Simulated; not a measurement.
A run of the program is set up as follows.

input.yaml

```yaml
crystal:
  lattice:
    - [5.3031, 0.0, 0.0]
    - [0.0, 5.3031, 0.0]
    - [0.0, 0.0, 3.9348]
  atoms:
    - { symbol: W, position: [0.0, 0.5, 0.0664] }
    - { symbol: W, position: [0.5, 0.0, 0.9336] }
    - { symbol: O, position: [0.0, 0.5, 0.506] }
    - { symbol: O, position: [0.5, 0.0, 0.494] }
    - { symbol: O, position: [0.25, 0.25, 0.0] }
    - { symbol: O, position: [0.75, 0.25, 0.0] }
    - { symbol: O, position: [0.75, 0.75, 0.0] }
    - { symbol: O, position: [0.25, 0.75, 0.0] }
hamiltonian:
  xc: pbe
  pseudopotentials: { kind: paw }
kpoints:
  mp_grid: { grid: [5, 5, 7] }
scf:
  occupations: { method: gaussian, width: 0.011 }
output:
  forces: true
  stress: true
  eigenvalues: true
```

Potentials or basis: built-in PAW.

The run is started by

```sh
$ dft run input.yaml --threads 4 --pin off --max-ram 11264MiB --backend cpu --events-out ev --progress --plain --runs-dir out
```

Question: Estimate the pressure.

Answer: 7.6 GPa.

Question: What does it give for the largest force?

Answer: 1.060 eV/Å.

Forces in eV/Å, atoms in the order of the input:
```
W    0.000  0.000 -0.737
W    0.000  0.000  0.737
O    0.000  0.000  1.060
O    0.000  0.000 -1.060
O    0.000  0.000  0.000
O    0.000  0.000  0.000
O    0.000  0.000  0.000
O    0.000  0.000  0.000
```

Caveat: odd divisions of the mesh miss points on the zone boundary, where band edges often lie, so the gap on the mesh can be too wide; the pressure holds a Pulay correction of +0.6 GPa for the finite cutoff; spin-orbit coupling is left out, which moves the levels of the heavy elements; the cell was measured hot, at 1200 K; forces of over 1 eV/Å show positions far from the minimum, so gaps and moduli don't describe the material at rest.

Timing: the PBE single point behind this (8 atoms in its input) took 1.5 s (wall time) on 4 threads of Arm Neoverse V2, with a peak memory of 0.44 GiB. The host was shared, so the time is rough. The program was a development build.
